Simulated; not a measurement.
**YN: single point with PBE**

YN:

```
CELL_PARAMETERS angstrom
0.00000 2.64799 2.64799
2.64799 0.00000 2.64799
2.64799 2.64799 0.00000
ATOMIC_POSITIONS crystal
Y 0.00000 0.00000 0.00000
N 0.25000 0.25000 0.25000
```

The cell comes from a database or a generator and needn't be the stable form of this composition.

```yaml
Program: an electronic-structure code
Task: single point
Functional: PBE
Potentials_or_basis: all-electron LAPW, scalar-relativistic
Cutoff: 253 eV (chosen from the basis error)
Basis_error_allowed: 0.002 eV/atom
k_mesh: 5 × 5 × 5
Occupations: fermi-dirac, width 0.04 eV
Spin: no spin polarisation
```

- Pressure: -1.0 GPa
- Band gap on the k mesh: 2.24 eV, indirect (least direct gap 2.48 eV)

Levels at points of the mesh, in eV from the valence-band top:
```tsv
k point	band 16	band 17	band 18	band 19	band 20	band 21
(0.00, 0.00, 0.00)	-1.30	-1.30	-1.30	2.24	5.61	5.61
```

Wall time 8.1 s on 1 thread of Intel(R) Xeon(R) Processor @ 2.50GHz (Skylake/Cascade Lake) (shared host), peak memory 0.25 GiB.

Caveat: an odd mesh through Γ misses points on the zone boundary, where band edges often lie.
